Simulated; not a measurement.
## Field gradients at the nuclei of Ca₂NCl

```xyz
4
Lattice="1.8289 1.0559 6.5754 -1.8289 1.0559 6.5754 0.0000 -2.1119 6.5754" Properties=species:S:1:pos:R:3 pbc="T T T"
Ca    0.0000    0.0000   15.2115
Ca    0.0000    0.0000    4.5148
N     0.0000    0.0000    9.8632
Cl    0.0000    0.0000    0.0000
```

Atoms are numbered in the order listed.

Conventional cell: a = 3.658 Å, b = 3.658 Å, c = 19.726 Å, α = 90.00°, β = 90.00°, γ = 120.00°. Around Ca (atom 1) lie 3 N at 2.44 Å. N (atom 3) has 6 Ca at 2.44 Å as nearest neighbours. Around Cl (atom 4) lie 6 Ca at 2.95 Å.

Structure from Materials Project entry mp-22936 (possibly hypothetical), not relaxed further.

Methods: DFT, r2SCAN, all-electron PAW with datasets made for the crystal, scalar-relativistic; DFT, r2SCAN, PAW with the program's default frozen-core files, scalar-relativistic.

For the crystal-made all-electron datasets (AE datasets): a Γ-centred 8×8×8 k mesh, Fermi–Dirac smearing of 0.03 eV, cutoff 260 eV (chosen by the program for this cell), no spin polarisation. PAW takes a cutoff of 500 eV at this cell (files made with PBE, cores remade for this functional). The runs share mesh, smearing and spin set-up.

Vzz is the principal value of largest size of the traceless field-gradient tensor, in 10²¹ V/m², and η = (Vxx − Vyy)/Vzz with |Vzz| ≥ |Vyy| ≥ |Vxx|.

| site | site symmetry | Vzz (η), AE datasets | Vzz (η), PAW |
| --- | --- | --- | --- |
| Ca1 | 3m | 1.90 (η = 0.00) | 1.89 (η = 0.00) |
| N3 | -3m | 1.10 (η = 0.00) | 1.09 (η = 0.00) |
| Cl4 | -3m | 2.53 (η = 0.00) | 2.53 (η = 0.00) |

Problem. Taking Q(N-14) = 0.0204 b, what quadrupole coupling constant follows at N3 from AE datasets?

Solution. Cq = eQVzz/h = 24.180 MHz × 0.0204 × (1.10) = 0.543 MHz.

Problem. Taking Q(Ca-43) = -0.0408 b, what quadrupole coupling constant follows at Ca1 from AE datasets?

Solution. Cq = eQVzz/h = 24.180 MHz × -0.0408 × (1.90) = -1.87 MHz.

Cost: of two timed runs behind this (inputs of 4 atoms), the shorter took 37 s of wall time and the longer 41 s, on one thread of Arm Neoverse V2. Launch command: `dft run input.yaml --threads 1 --pin off --max-ram 4096MiB --backend cpu --events-out ev --progress --plain --runs-dir out`. The hosts were shared, so the times are rough. The program was a development build.
